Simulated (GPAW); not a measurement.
Runs of GPAW 26.7.0 on CdS (Greenockite). The structure is hexagonal, space group P6_3mc (No. 186). The conventional cell has a = 4.150 Å, b = 4.150 Å, c = 6.737 Å, α = 90.00°, β = 90.00°, γ = 120.00°. Around Cd (site symmetry 3m) lie 4 S at 2.53 to 2.54 Å. S (site symmetry 3m) has 4 Cd at 2.53 to 2.54 Å as nearest neighbours. 

```tsv
task	level	potentials or basis	spin	cell	cutoff (eV)	optimizer	fmax	max steps	target pressure	band path	grid spacing	gap on the mesh (eV)	pressure (GPa)	relaxed volume (Å³/atom)	largest force (eV/Å)
relaxation of cell and atoms	PBEint	PAW data sets generated in the run's folder for this functional, pw	off	relaxed to 1 GPa	600	FIRE	0.02 eV/Å	60	1 GPa	-	-	1.18	1.1	-	0.01
band structure	GLLB-SC	the program's PAW data sets (release 1.2.1) made for this functional, pw	off	as given	600	-	-	-	-	GMKGALHA,LM,KH	-	2.44	-	-	-
band structure	vdW-DF	GPAW PAW data sets (gpaw-data 1.2.1), pw	SOC, no magnetisation	as given	600	-	-	-	-	GMKGALHA,LM,KH	-	1.28	-	-	0.07
relaxation of cell and atoms	MS2	GPAW PAW data sets (gpaw-data 1.2.1), pw	off	relaxed to -1 GPa	600	FIRE	0.01 eV/Å	60	-1 GPa	-	-	1.46	-1.0	-	0.01
relaxation of cell and atoms	r2SCAN	GPAW PAW data sets (gpaw-data 1.2.1), pw	off	relaxed	600	BFGS	0.02 eV/Å	40	-	-	-	1.60	0.0	(a)	0.01
relaxation of cell and atoms	PW91	PAW data sets generated in the run's folder for this functional, pw	off	relaxed	600	FIRE	0.02 eV/Å	40	-	-	-	(b)	-0.1	25.88	0.01
relaxation of cell and atoms	BLYP+D3(BJ)	PAW data sets generated in the run's folder for this functional, pw	off	relaxed	600	LBFGS	0.05 eV/Å	40	-	-	-	1.11	0.1	25.16	0.01
band structure	SCAN	GPAW PAW data sets (gpaw-data 1.2.1), pw	SOC, no magnetisation	as given	600	-	-	-	-	GMKGALHA,LM,KH	-	1.53	0.0	-	0.08
band structure	PBE	GPAW PAW data sets (gpaw-data 1.2.1), lcao:dzp	off	as given	-	-	-	-	-	GMKGALHA,LM,KH	0.16 Å	1.19	-	-	0.06
relaxation of cell and atoms	BP86	PAW data sets generated in the run's folder for this functional, pw	off	relaxed	600	BFGS	0.02 eV/Å	40	-	-	-	1.01	0.0	26.02	0.01
band structure	PBEint	PAW data sets generated in the run's folder for this functional, pw	SOC, no magnetisation	as given	600	-	-	-	-	GMKGALHA,LM,KH	-	1.12	-0.1	-	0.06
```

Alike in all rows: k mesh 5 × 5 × 3; smearing fermi-dirac 0.05 eV.

Task: Fill in the values left out.

Result: (a) 25.35; (b) 1.07.

Caveats: the real-space grid changes only in steps as the cell moves (some runs); the PAW data sets were made with another functional, which shifts forces and pressure a little (some runs); spin-orbit coupling was added after a scalar SCF, so levels and gaps hold it while energy, forces, pressure and moments don't (some runs); this program's spin-orbit splittings come out too wide for heavy elements (some runs); the GLLB-SC gap is the Kohn-Sham gap of the path plus the derivative discontinuity (some runs); a model potential gives levels but no total energy (some runs); the real-space grid adds noise to forces (some runs).

A k mesh can miss the band edges, and rows without SOC leave out spin-orbit coupling on Cd.

Timing: 11 timed runs behind this (inputs of 4 atoms) took 58 s to 32 min of wall time each (median 3.4 min), on one thread of Arm Neoverse V1 or Arm Neoverse V2. For example: BLYP+D3(BJ) cell relaxation, 58 s; BP86 cell relaxation, 2 min; GLLB-SC band structure, 2.2 min; PBEint cell relaxation, 4.3 min; SCAN band structure, 6.3 min; MS2 cell relaxation, 32 min. This isn't a like-for-like benchmark. The hosts were shared, so the times are rough.
